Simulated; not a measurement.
**P2S3 with boron replacing P: gradients before and after relaxing the atoms**

Start: a supercell of P2S3 (space group P2_1/m) built from a computed structure from the Materials Project (it need not be an observed phase), with all atoms left at the host's positions.

```
B P S
1.0
    -0.10987   10.80100    7.05515
     6.66498    0.00000    7.05515
     6.77485   10.80100    0.00000
B P S
1 15 24
Direct
  0.04529 0.68545 0.06840
  0.54529 0.18545 0.56840
  0.31840 0.95086 0.29529
  0.81840 0.45086 0.79529
  0.45471 0.81455 0.43160
  0.95471 0.31455 0.93160
  0.18160 0.54914 0.20471
  0.68160 0.04914 0.70471
  0.97407 0.51580 0.27593
  0.47407 0.01580 0.77593
  0.52593 0.98420 0.22407
  0.02593 0.48420 0.72407
  0.26522 0.34594 0.98478
  0.76522 0.84594 0.48478
  0.23478 0.15406 0.51522
  0.73478 0.65406 0.01522
  0.19837 0.54873 0.34290
  0.69837 0.04873 0.84290
  0.09290 0.16000 0.94837
  0.59290 0.66000 0.44837
  0.30163 0.95127 0.15710
  0.80163 0.45127 0.65710
  0.40710 0.34000 0.55163
  0.90710 0.84000 0.05163
  0.20059 0.55221 0.89227
  0.70059 0.05221 0.39227
  0.14227 0.10493 0.45059
  0.64227 0.60493 0.95059
  0.29941 0.94779 0.60773
  0.79941 0.44779 0.10773
  0.35773 0.39507 0.04941
  0.85773 0.89507 0.54941
  0.16400 0.76489 0.08600
  0.66400 0.26489 0.58600
  0.33600 0.73511 0.41400
  0.83600 0.23511 0.91400
  0.04917 0.31635 0.20083
  0.54917 0.81635 0.70083
  0.45083 0.18365 0.29917
  0.95083 0.68365 0.79917
```

Atom numbers follow the list; atoms alike are taken as one site, whose name carries the number of the first.

Level of theory: DFT, PBE, plane waves and PAW, scalar-relativistic, 420 eV cutoff, Γ-centred 2×2×2 k-points, Fermi–Dirac smearing 0.01 eV.

The largest force at the start is 2.6 eV/Å. Relaxing the ions at fixed cell moves them by 1.365 Å at most (atom 24, S) and 0.317 Å rms.

| site | atom | moved (Å) | first shell before | first shell after | V_zz before (10²¹ V/m²) | η before |
| --- | --- | --- | --- | --- | --- | --- |
| B | 1 | 0.855 | 3 S at 1.92–2.13 Å | 3 S at 1.82–1.87 Å | -1.01 | 0.37 |
| P8 | 8 | 0.099 | 3 S at 1.92–2.13 Å, 1 P at 2.27 Å | 3 S at 1.94–2.15 Å, 1 P at 2.28 Å | -5.40 | 0.45 |
| P9 | 9 | 0.218 | 1 S at 2.04 Å, 1 P at 2.27 Å, angle 102° | 2 S at 2.10–2.15 Å, 1 P at 2.35 Å | -8.25 | 0.06 |
| S17 | 17 | 0.221 | 1 P at 1.92 Å | 1 P at 1.94 Å | 16.25 | 0.43 |
| S24 | 24 | 1.365 | 1 B at 1.92 Å | 1 B at 1.83 Å, 1 P at 2.15 Å, angle 86° | -17.99 | 0.70 |
| S25 | 25 | 0.491 | 1 P at 2.11 Å, 1 B at 2.12 Å, angle 104° | 1 B at 1.82 Å, 1 P at 2.16 Å, angle 96° | -18.24 | 0.71 |
| S31 | 31 | 0.186 | 2 P at 2.11–2.12 Å, angle 104° | 2 P at 2.10–2.15 Å, angle 102° | -19.77 | 0.62 |
| S33 | 33 | 0.605 | 1 B at 2.13 Å, 1 P at 2.13 Å, angle 88° | 1 B at 1.87 Å, 1 P at 2.10 Å, angle 86° | -19.32 | 0.44 |
| S36 | 36 | 0.160 | 2 P at 2.13 Å, angle 88° | 2 P at 2.14–2.15 Å, angle 88° | -18.85 | 0.58 |
| S37 | 37 | 0.331 | 2 P at 2.04–2.16 Å, angle 101° | 2 P at 2.10–2.17 Å, angle 106° | 13.76 | 0.95 |

Task: How do the gradients change?

Result: 

| site | atom | V_zz after | η after | change of V_zz |
| --- | --- | --- | --- | --- |
| B | 1 | 2.87 | 0.19 | – |
| P8 | 8 | -5.17 | 0.47 | +0.23 |
| P9 | 9 | -9.38 | 0.42 | -1.13 |
| S17 | 17 | 18.74 | 0.10 | +2.49 |
| S24 | 24 | -20.4 | 0.74 | -2.46 |
| S25 | 25 | -20.3 | 0.83 | -2.05 |
| S31 | 31 | -21.4 | 0.55 | -1.68 |
| S33 | 33 | -19.20 | 0.60 | +0.12 |
| S36 | 36 | -18.68 | 0.60 | +0.17 |
| S37 | 37 | -19.90 | 0.62 | – |

The largest change of V_zz along a kept axis is on S17, from 16.25 to 18.74. The whole tensor moves most on S24, by 15.83 along its most changed direction. In per cent, |V_zz| changes by -4 to +14 on P, -1 to +15 on S (all sites that start above 2, bar those whose gradient vanishes or changes sign or whose main axis turns by over 40°). Where |V_zz| stays above 0.1 and the axes keep their order, η moves most on P9, from 0.06 to 0.42. On S17 V_xx and V_yy change places (or their axes turn by over 50°), so the two values of η hide a larger change. On S37, B the largest principal value lies along another axis in the second run, so the two V_zz can't be compared directly. The table leaves out 30 of the 40 sites, with |V_zz| up to 20.55; their tensors move by 4.28 at most along any direction. The statements above cover all sites. The electronic state changes along with the positions (a gap opens), so the changes aren't those of geometry alone. The host's own positions weren't relaxed first, so part of the change far from the defect can be the host's relaxation.

The defect repeats with the cell of 40 atoms, so it feels its images: sites between two images don't show the values beside a lone defect, and zeros or small values of η there can come from the images' arrangement. P and S carry a gradient in the pure host already, so the values there aren't the defect's effect alone.
Before: The run isn't spin-polarised, and a state with spin may lie lower. The defect cell has no gap above 0.1 eV on its mesh, so the values can hang on the smearing and the k-mesh. The neighbours have not yet relaxed around the defect (largest force 2.6 eV/Å), so a real crystal will differ.

Of two timed runs behind this (inputs of 40 atoms), the shorter took 56 s of wall time and the longer 6.3 min, on 4 threads of Arm Neoverse V1. Launch command: `dft run input.yaml --threads 4 --pin off --max-ram 8192MiB --backend cpu --events-out ev --progress --plain --runs-dir out`. The machines were shared, so the times are rough. The program was a development build.
